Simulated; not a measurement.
Field gradients of ZrO₂ from run to run

Cell of run 1: a structure deposited in the COD.

Space group P2_1/c (No. 14); a = 5.1690, b = 5.2320, c = 5.3410 Å, β = 99.25°.

| site | Wyckoff | site symmetry | x | y | z |
| --- | --- | --- | --- | --- | --- |
| Zr | 4e | 1 | 0.2758 | 0.0404 | 0.2089 |
| O5 | 4e | 1 | 0.0690 | 0.3420 | 0.3450 |
| O9 | 4e | 1 | 0.4510 | 0.7580 | 0.4790 |

One atom of each set is listed.

Relaxed positions (PBE, cell held):

Zr (0.2761, 0.0427, 0.2100)
O5 (0.0686, 0.3330, 0.3442)
O9 (0.4495, 0.7576, 0.4772)

All runs are DFT with the program (plane waves and PAW, scalar-relativistic unless spin–orbit coupling is named, Γ-centred meshes, Fermi–Dirac smearing where given) in this cell.

Run 1: PBE, gradients read without the response of the cores, atoms as given; 420 eV, 5×5×5 k-points, smearing 0.02 eV.
Run 2: PBE, gradients read without the response of the cores, atoms relaxed; 420 eV, 5×5×5 k-points, smearing 0.02 eV.
Run 3: r2SCAN, gradients read without the response of the cores, at the relaxed atoms; 500 eV, 5×5×5 k-points, smearing 0.02 eV.

```tsv
run	Zr V_zz (η)	O5 V_zz (η)	O9 V_zz (η)
1	6.29 (0.45)	1.08 (0.65)	1.23 (0.73)
2	?	?	?
3	5.48 (0.07)	1.12 (0.77)	1.17 (0.79)
```

V_zz in 10²¹ V/m².

(1) Estimate the row of run 2.

Answers

(1) Zr: 5.46 (0.07); O5: 1.15 (0.75); O9: 1.13 (0.77). It lies nearest to run 3, from whose tensors on these sites it differs by 0.09 at most (largest principal value of the difference, on O9). Taken one at a time, the positions of the atoms (as given or relaxed) move the tensors on these sites by up to 2.24 (largest principal value of the change, on Zr), the functional (r2SCAN with its higher cutoff) by 0.09 (O9).

Without spin–orbit coupling (the program notes it for Zr) the gradients can shift by some per cent, and by up to a factor of two, as the program warns. In run 1 the atoms aren't at the calculated equilibrium (largest force 0.66 eV/Å).

Run times: 3 timed runs behind this (inputs of 12 atoms) needed 12 to 40 s of wall time each, on one thread of Intel Xeon 6975P-C (Granite Rapids). Launch command: `dft run input.yaml --threads 1 --pin off --max-ram 3072MiB --backend cpu --events-out ev --progress --plain --runs-dir out`. The hosts were shared, so the times are rough. The program was a development build.
